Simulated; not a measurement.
# SiRh, space group Pm-3m: an equation of state with a fit

With the program, Python API.

Notebook, run cell by cell (the value of a cell's last expression is shown):

**Cell 1**
```python
import warnings

import dft as az
from ase.eos import EquationOfState
from ase.units import GPa
import numpy as np
```

**Cell 2**
```python
VECTORS = np.array([
    [2.983008, 0.0, 0.0],
    [0.0, 2.983008, 0.0],
    [0.0, 0.0, 2.983008],
])
SITES = [
    ("Si", (0.5, 0.5, 0.5)),
    ("Rh", (0.0, 0.0, 0.0)),
]
```

**Cell 3**
```python
def crystal_on(cell):
    crystal = az.Crystal(lattice=az.Lattice.of(cell))
    for symbol, position in SITES:
        crystal = crystal.atom(symbol, position)
    return crystal
```

**Cell 4**
```python
warnings.simplefilter("ignore", az.DeckWarning)
```

**Cell 5**
```python
volumes, energies = [], []
for scale in np.linspace(0.88, 1.12, 7):
    cell = VECTORS * scale ** (1 / 3)
    setup = (
        crystal_on(cell).calculation()
        .functional("pbesol")
        .pseudopotentials("paw")
        .basis(380)
        .occupations("cold", width=0.3)
        .scf(tolerance=1e-08)
        .kpoints(10, 10, 10)
    )
    report = setup.run().report
    volumes.append(abs(np.linalg.det(cell)) / len(SITES))
    energies.append(report["free_energy_ev"] / len(SITES))
    print(f"V = {volumes[-1]:8.4f} A^3/atom  F = {energies[-1]:.5f} eV/atom")
```
Output:
```text
V =  11.6793 A^3/atom  F = -3480.64869 eV/atom
V =  12.2102 A^3/atom  F = -3480.71241 eV/atom
V =  12.7410 A^3/atom  F = -3480.73298 eV/atom
V =  13.2719 A^3/atom  F = -3480.72009 eV/atom
V =  13.8028 A^3/atom  F = -3480.68135 eV/atom
V =  14.3337 A^3/atom  F = -3480.62258 eV/atom
V =  14.8645 A^3/atom  F = -3480.54822 eV/atom
```

**Cell 6**
```python
eos = EquationOfState(volumes, energies, eos="birchmurnaghan")
v0, e0, bulk = eos.fit()
print(f"V0 = {v0:.4f} A^3/atom, E0 = {e0:.5f} eV/atom, B = {bulk / GPa:.1f} GPa")
```
Output:
```text
V0 = 12.7806 A^3/atom, E0 = -3480.73306 eV/atom, B = 237.0 GPa
```

A third-order Birch-Murnaghan fit through the 7 points has its minimum at 12.78 Å³ an atom, 3.7 % below the typed cell, with a bulk modulus of 237 GPa and dB/dP = 5.1. From that minimum the energy rises by 84.4 meV an atom on the compressed side and 184.8 meV on the expanded side.

The settings weren't tested for convergence. The cutoff lies under the one recommended for these potentials. Under the recommended cutoff a pressure can be off by several GPa, even in sign. The mesh is modest for a metal, so energies can be off by several to tens of meV an atom and pressures by half a GPa or more; differences at equal mesh fare better. The free energy holds a sizeable smearing term, which stands for no physical temperature. The structure comes from a database of computed cells and needn't be a stable or known phase. The script silences the warnings on its input, which a real study should read. Hardware and time: 8.1 s on 1 thread of Arm Neoverse V1, on a shared host, peak memory 0.35 GiB.
